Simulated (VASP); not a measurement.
TiRh3: single point with PBEsol

TiRh3:

```
Rh Ti
1.0
     3.82200    0.00000    0.00000
     0.00000    3.82200    0.00000
     0.00000    0.00000    3.82200
Rh Ti
3 1
Direct
  0.50000 0.50000 0.00000
  0.50000 0.00000 0.50000
  0.00000 0.50000 0.50000
  0.00000 0.00000 0.00000
```

- Program: VASP 6.6.1
- Task: single point
- Functional: PBEsol
- Potentials or basis: VASP PAW PBE potentials, release 64 (Rh_pv, Ti_sv)
- Cutoff: 520 eV
- k mesh: 7 × 7 × 7
- Occupations: fermi-dirac, width 0.05 eV
- Spin: no spin polarisation
- Ladder: free
- Further INCAR settings: ALGO = Normal; EDIFF = 1e-07; NBANDS = 36

* Pressure: -4.3 GPa
* Band gap on the k mesh: none (metal or under the smearing width)

Levels at points of the mesh, in eV from the Fermi level:
```
           k point  band 24  band 25  band 26  band 27  band 28  band 29  band 30  band 31  band 32  band 33
(0.00, 0.00, 0.00)    -0.18    -0.18     0.86     1.33     1.33     1.33     2.69     2.69     3.35     3.35
```

Wall time 23 s on 1 thread of Intel(R) Xeon(R) Platinum 8488C (Sapphire Rapids) (shared host), peak memory 0.17 GiB.

Caveat: the PAW data sets were made with another functional, which shifts forces and pressure a little.
